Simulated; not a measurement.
# ZrB: enthalpy against pressure

ZrB, Fm-3m, a = 4.862 Å. The structure is a COD entry; whether it is the stable form wasn't checked. The program: PBEsol, PAW, 420 eV, Γ-centred 14×14×14 mesh on 2 atoms, Gaussian smearing 0.10 eV; no spin polarisation. Cell and atoms are relaxed at each pressure, and no other structure is tried, so the rows at high pressure may lie past a change of phase. y is the enthalpy over the state at zero pressure; there V0 = 14.368 Å³/atom. The pressures are the targets, met within 0.06 GPa.

```
P (GPa) y (eV/atom)
   -2.0      -0.1804
    0.0       0.0000
    2.0       0.1783
    5.0       0.4420
   10.0            ?
   20.0       1.7036
   40.0       3.2700
```

Task: Fit y = c1 P + c2 P² + c3 P³ to the other rows, say what c1 and c2 mean, and predict the missing value.

Result: Least squares on the rows shown. y = 0.089630 P − 0.00024808 P² + 1.2769×10⁻⁶ P³. Since dH/dP = V, c1 is V0: 0.089630 eV/GPa × 160.2 = 14.359 Å³ against 14.368; c2 = −V0/(2B0) gives B0 = 181 GPa, where a Birch–Murnaghan fit to the volumes of the same runs (not shown) gives 169 GPa: a cubic over this range folds the higher terms into c2. At P = 10.0 the fit asked for gives 0.8728 eV/atom. The run gave 0.8724 eV/atom, so the fit is 0.0004 eV/atom too high, a small miss on the scale of the series.

The mesh isn't the same in all rows (14×14×14, 16×16×16).

Cost: 7 of the runs behind this (inputs of 2 atoms) needed 2.4 to 5.7 s of wall time each (median 4.4 s), on 1 to 4 threads of AMD EPYC 7R43 (Zen 3) or Intel Xeon 6975P-C (Granite Rapids). Among them: PBEsol cell relaxation, 2.6 s on 4 threads. The hosts were shared, and the program was a development build.
